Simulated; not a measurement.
**NaMnSe₂ (P3m1): the volume from the results**

```yaml
crystal:
  lattice:
    - [4.02576, 0.00000, 0.00000]
    - [-2.01288, 3.48641, 0.00000]
    - [0.00000, 0.00000, 7.23414]
  atoms:
    - { symbol: Na, position: [0.00000, 0.00000, 0.77288] }
    - { symbol: Mn, position: [0.33333, 0.66667, 0.33438] }
    - { symbol: Se, position: [0.33333, 0.66667, 0.01712] }
    - { symbol: Se, position: [0.66667, 0.33333, 0.47652] }
```

The reference geometry is a structure from the Materials Project; nothing is relaxed.

Functional, mesh and filling: PBE, 8×8×4 k mesh, Fermi–Dirac smearing of 0.05 eV. PAW means the program on its default frozen-core files. Site moments are integrated in spheres about the atoms. Start moments (μB): Mn2 4.

The cell is scaled evenly, and every run starts from the same moments. Some of the runs:

```csv
V/V₀,cell moment (μB),largest site moment (μB),F − F(V₀) (meV/atom),pressure (GPa)
0.72,2.92,2.27,390,20.6
0.8,3.99,3.15,170,13.4
1.1,4.00,3.84,28,-3.0
```

Question: Another run of the series gave cell moment (μB) = 4.00, largest site moment (μB) = 3.75, F − F(V₀) (meV/atom) = 8, pressure (GPa) = -1.8. At which V/V₀ was it made?
A. 0.9
B. 0.95
C. 1.05
D. 1.18
E. 0.85

Answer: C. V/V₀ = 1.05.

Question: Another run of the series gave cell moment (μB) = 4.00, largest site moment (μB) = 3.43, F − F(V₀) (meV/atom) = 33, pressure (GPa) = 4.7. At which V/V₀ was it made?
A. 1.18
B. 0.85
C. 1.05
D. 0.9
E. 0.95

Answer: D. V/V₀ = 0.9.

The whole series:

| V/V₀ | cell moment (μB) | largest site moment (μB) | F − F(V₀) (meV/atom) | pressure (GPa) |
| --- | --- | --- | --- | --- |
| 0.72 | 2.92 | 2.27 | 390 | 20.6 |
| 0.8 | 3.99 | 3.15 | 170 | 13.4 |
| 0.85 | 4.00 | 3.29 | 84 | 8.5 |
| 0.9 | 4.00 | 3.43 | 33 | 4.7 |
| 0.95 | 4.00 | 3.54 | 7 | 1.9 |
| 1 | 4.00 | 3.65 | 0 | -0.2 |
| 1.05 | 4.00 | 3.75 | 8 | -1.8 |
| 1.1 | 4.00 | 3.84 | 28 | -3.0 |
| 1.18 | 4.00 | 3.96 | 75 | -4.4 |

Under strong compression frozen cores are worth checking against an all-electron run. The runs typed with the search for lower states off end where their start leads. None of this fixes the real material's magnetic order: only patterns that fit the cell were computed, without spin fluctuations and on one mesh and smearing, with a functional that can overstate moments.

Cost: 9 timed runs behind this (inputs of 4 atoms) took 5 to 9 s of wall time each (median 6 s), on 2 threads of AMD EPYC 9R45 (Zen 5). Launch command: `dft run input.yaml --threads 2 --pin off --max-ram 6144MiB --backend cpu --events-out ev --progress --plain --runs-dir out`. The hosts were shared with other jobs. The program was a development build.
